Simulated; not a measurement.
**In$_{2}$Pt: reading a single point**

```
Pt In
1.0
     0.00000    3.21319    3.21319
     3.21319    0.00000    3.21319
     3.21319    3.21319    0.00000
Pt In
1 2
Direct
  0.00000 0.00000 0.00000
  0.25000 0.25000 0.25000
  0.75000 0.75000 0.75000
```

Method: PBE, no spin polarisation; PAW, plane waves to 420 eV, 9×9×9 Γ-centred mesh, fermi-dirac occupations (width 0.1 eV), atoms fixed.

- Charges: Bader charges in e: In +0.63, Pt -1.26. In the mean In gives up most and Pt takes most.
- Stress: The pressure is 2.3 GPa (compression positive), so with the atoms held at these fractions the cell would first expand.
- Contacts: Pt–In at 2.78 Å: least valence density 0.33 e/Å³ and ELF 0.30 there. In–In at 3.21 Å: least valence density 0.16 e/Å³ and ELF 0.28 there. These are pseudo-fields; inside the PAW spheres they differ from the all-electron ones.
- Electronic structure: It is a metal, with about 1.2 states/eV a cell as the mean within 0.25 eV of the Fermi level, mostly In p (59 %), Pt d (20 %) and In s (13 %).
- Forces: The forces vanish by the symmetry of the sites.

Origin: a database entry at a rescaled volume.

Timing: the run behind this (3 atoms in its input) took 18 s on one thread (processor not recorded). The program was a development build.
